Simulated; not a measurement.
**Strain response of ZrHg**

Theory: DFT PBEsol, scalar-relativistic, plane waves, PAW. Run with 420 eV cutoff, 14×14×10 k-mesh, Gaussian smearing of 0.10 eV, no spin polarisation.

Starting point, cell and atoms relaxed:

```
Zr Hg
1.0
     3.10275    0.00000    0.00000
     0.00000    3.10275    0.00000
     0.00000    0.00000    4.25299
Zr Hg
1 1
Direct
  0.50000 0.50000 0.50000
  0.00000 0.00000 0.00000
```

Deformation: c alone is stretched, the rest of the cell is held and the atoms relax, all within the symmetry that the strain leaves. Energies are extrapolated to zero smearing. Stress is positive in compression, on the Cartesian axes of the cell above.

Spin–orbit coupling is left out, which can shift energies with elements as heavy as these.

Strains computed: -4.5, -3.0, -1.5, +1.5, +3.0, +4.5 %.

**Question.** At which strain does the energy stand 9.6 meV/atom over the relaxed crystal with σxx = -2.66, σyy = -2.66, σzz = -4.93 GPa?

**Answer.** +3.0 %.

Cost: 7 of the runs behind this (PBEsol single point; inputs of 2 atoms) took 9.1 to 12 s of wall time each (median 9.7 s), on one thread (processor not recorded). The program was a development build.
